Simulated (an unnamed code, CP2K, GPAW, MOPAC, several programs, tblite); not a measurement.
## Many methods on one cell: PbBrF (P4/nmm)

PbBrF (started from an entry of an open crystallographic database), relaxed with r2SCAN+rVV10 in the unnamed code, was computed with several methods. The symmetry is P4/nmm (No. 129, tetragonal); conventional cell a = 4.170 Å, c = 7.555 Å, 21.90 Å³ an atom. Around Pb lie 4 F at 2.54 Å and 4 Br at 3.18 Å; around Br lie 4 Pb at 3.18 Å and 4 F at 3.37 Å; around F lie 4 Pb at 2.54 Å and 4 Br at 3.37 Å. No spin polarisation and no zero-point or thermal motion.

```xyz
6
Lattice="4.1705 0.0000 0.0000 0.0000 4.1705 0.0000 0.0000 0.0000 7.5554" Properties=species:S:1:pos:R:3 pbc="T T T"
Pb    0.0000    2.0852    1.4489
Pb    2.0852    0.0000    6.1065
Br    0.0000    2.0852    4.9139
Br    2.0852    0.0000    2.6415
F     2.0852    2.0852    0.0000
F     0.0000    0.0000    0.0000
```

Gaps and times are for a single point on this cell; volume and bulk modulus come from each method's own relaxation or energy curve at fixed shape, which is too stiff where a cell has free coordinates or axes. Times are rough, from shared hosts (Arm Neoverse V1), and each method has its own mesh and cell size. A double dagger marks a value from a curve with shape and coordinates held. PM6 (MOPAC), PM7 (MOPAC), GFN1-xTB (tblite), GFN2-xTB (tblite) treat a cluster of cells at its zone centre, which samples few k points: where these miss a band edge, the gap comes out too large for that reason alone. Gaps from k meshes are read at a limited set of points (mesh, symmetry points, PBE's band edges), so each method's own least gap may be somewhat smaller. xTB and the PM methods were fitted mostly to molecules, and can miss a solid's gap by electronvolts. Minimal bases can be far off for gaps. Curves at held shape can't give the bulk modulus of a layered or molecular crystal, so none is listed. GLLB-SC's gap includes the derivative discontinuity. d marks a direct gap, i an indirect one (no mark: not told apart), a dash a value that wasn't computed or didn't pass its checks.

```
                              method              kind  gap (eV)  own volume (Å³/atom)  bulk modulus (GPa)  atoms computed  processor time
                   GFN1-xTB (tblite)     tight binding      2.61                19.93‡                   –              48               –
light PBE (260 eV and a coarse mesh)  light plane-wave    2.52 d                     –                   –               6           1.6 s
                   GFN2-xTB (tblite)     tight binding      3.92                23.12‡                   –              48               –
                         PM6 (MOPAC)    semi-empirical      5.46                     –                   –              48               –
                         PM7 (MOPAC)    semi-empirical      8.41                     –                   –              48               –
                                 PBE         semilocal    2.54 d                     –                   –               6           9.7 s
                      PBE/SZV (CP2K)       small basis    2.35 d                23.80‡                   –               6               –
                     PBE/DZVP (CP2K)       small basis    2.50 d                23.25‡                   –               6               –
                              r2SCAN         semilocal    2.97 d                     –                   –               6            23 s
                      GLLB-SC (GPAW)   model potential      4.60                     –                   –               6               –
```

Against r2SCAN (2.97 eV) and with closed or daggered gaps left aside, the nearest gap at the points sampled is that of GFN1-xTB (tblite) (-0.36 eV) and the farthest that of PM7 (MOPAC) (+5.44 eV). r2SCAN is only a yardstick of convenience: semilocal gaps usually lie below measured ones, which GLLB-SC and hybrids aim to mend.

Spin-orbit coupling is left out; in compounds of Pb, Bi, Tl or Hg it can lower a gap by up to about 1 eV, split its edges or invert the bands.
